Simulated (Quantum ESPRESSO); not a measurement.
Te2Au: zone-centre phonons under several settings

```
Au Te
1.0
     3.59735   -2.20730    0.00000
     3.59735    2.20730    0.00000
    -0.00336    0.00000    5.07030
Au Te
1 2
Direct
  0.00000 0.00000 0.00000
  0.31065 0.31065 0.71167
  0.68935 0.68935 0.28833
```

All runs used Quantum ESPRESSO 7.5; k mesh 6 × 6 × 4; relaxed cell; no spin polarisation.

```csv
level,potentials,cutoff (eV),occupations,volume (Å³/atom),lowest optical mode without the field (cm⁻¹),highest optical mode without the field (cm⁻¹)
LDA,JTH 2.0 LDA,490,"gaussian, width 0.2 eV",24.83,53,149
PBEsol,GBRV 1.5 PBEsol,612,"gaussian, width 0.272 eV",?,?,?
```

Task: What stands in the row left open?

Result: Volume 25.33 Å³/atom; lowest optical mode without the field 52 cm⁻¹; highest optical mode without the field 144 cm⁻¹.

Caveats: the mesh is thin for the phonons of a metal; the cell relaxed to another space group than the one typed; the cutoff is low for these files, which shifts pressure and relaxed volume (some runs).

For the row left open. Caveat: the mesh is thin for the phonons of a metal; the cell relaxed to another space group than the one typed.

Wall-clock times: LDA phonon run, 21 min on one thread of Arm Neoverse V1; PBEsol phonon run, 28 min on one thread of Arm Neoverse V2. The times give a sense of scale, and aren't a controlled comparison. The hosts were shared with other jobs.
